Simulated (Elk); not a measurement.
**Ti L2,3-edge absorption of TiPd**

```
Ti Pd
1.0
     3.18000    0.00000    0.00000
     0.00000    3.18000    0.00000
     0.00000    0.00000    3.18000
Ti Pd
1 1
Direct
  0.50000 0.50000 0.50000
  0.00000 0.00000 0.00000
```

Atoms are numbered in the order listed.

The cell is COD entry 1523469, as deposited and not checked against the literature; nothing was relaxed.

Spin polarisation is left out, and whether a magnetic state lies lower isn't shown here.

Theory: DFT, PBE, all-electron APW+lo, Dirac cores, scalar-relativistic bands with second-variational spin-orbit coupling (Elk 11.2.3 with local patches).

The runs use a Γ-centred 9×9×9 k mesh, Fermi–Dirac smearing of 0.272 eV, R·Kmax = 8 on the mean sphere radius, lmax = 10, no spin polarisation; no run of a second program bears this one out, and levels, gaps and moments can depend on Elk's basis and start; second-variational spin–orbit splittings of p shells run somewhat low.

The Ti 2p shell is put among the bands by a local orbital, and Im ε is summed over dipole transitions between independent particles: no core hole and no many-body shifts, Lorentzian width 0.27 eV, then smoothed by a Gaussian of σ = 0.45 eV. The mean is that of the xx, yy and zz components. Energies count from the threshold (the core level to the lowest empty state), 437 eV on the Kohn–Sham scale; measured edges lie higher. Transitions from the deeper spin–orbit partner start 5.7 eV higher, and overlap the range shown. Heights depend on the basis, and the smearing of the occupations adds weight just under the threshold. Peak positions grow less certain, by 1 to 2 eV, past some 12 eV over an onset, and fine ripples come from the finite k mesh.

(1) Where do the distinct peaks (prominence of 5 units or more within the range shown) of the orientation-averaged spectrum lie (height, with the largest as 100)?

(2) Tabulate the spectrum, scaled to 100 at the maximum of the mean.

## Answers

(1) 1.6 eV (100), 7.6 eV (65).

(2) 
```json
{"E − threshold (eV)": "-1.4", "mean": "6"}
{"E − threshold (eV)": "-0.6", "mean": "22"}
{"E − threshold (eV)": "0.3", "mean": "65"}
{"E − threshold (eV)": "1.1", "mean": "93"}
{"E − threshold (eV)": "1.9", "mean": "98"}
{"E − threshold (eV)": "2.7", "mean": "59"}
{"E − threshold (eV)": "3.6", "mean": "35"}
{"E − threshold (eV)": "4.4", "mean": "25"}
{"E − threshold (eV)": "5.2", "mean": "25"}
{"E − threshold (eV)": "6.0", "mean": "43"}
{"E − threshold (eV)": "6.9", "mean": "57"}
{"E − threshold (eV)": "7.7", "mean": "65"}
{"E − threshold (eV)": "8.5", "mean": "43"}
{"E − threshold (eV)": "9.3", "mean": "29"}
{"E − threshold (eV)": "10.2", "mean": "23"}
{"E − threshold (eV)": "11.0", "mean": "18"}
{"E − threshold (eV)": "11.8", "mean": "17"}
{"E − threshold (eV)": "12.6", "mean": "16"}
{"E − threshold (eV)": "13.5", "mean": "19"}
{"E − threshold (eV)": "14.3", "mean": "19"}
{"E − threshold (eV)": "15.1", "mean": "20"}
{"E − threshold (eV)": "15.9", "mean": "18"}
{"E − threshold (eV)": "16.8", "mean": "17"}
{"E − threshold (eV)": "17.6", "mean": "12"}
```

Timing: the Elk run behind this (2 atoms in its input) took 3.2 min of wall time on one thread (processor not recorded).
